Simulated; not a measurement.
AlAu:

```
Au Al
1.0
     3.22394    0.00000    0.00000
     0.00000    3.22394    0.00000
     0.00000    0.00000    3.22394
Au Al
1 1
Direct
  0.50000 0.50000 0.50000
  0.00000 0.00000 0.00000
```

The cell comes from a database or a generator and needn't be the stable form of this composition.

Program: an electronic-structure code. Alike in all runs: potentials or basis all-electron LAPW, scalar-relativistic; no spin polarisation; cell as given; k mesh 8 × 8 × 8; cutoff (eV) 207; smearing fermi-dirac 0.05 eV; basis error allowed 0.001 eV/atom.

**Question.** Order these runs on this cell by their pressure, lowest first.
A. level LDA
B. level PBE
C. level PBEsol

**Answer.** A (-7.9 GPa), C (-5.1 GPa), B (-0.5 GPa).

Run times: 3 timed runs behind this (inputs of 2 atoms) needed 4 to 31 s of wall time each, on one thread of AMD EPYC 9R45 (Zen 5) or Intel Xeon at 2.5 GHz (Skylake/Cascade Lake). The hosts were shared, and the program was a development build.
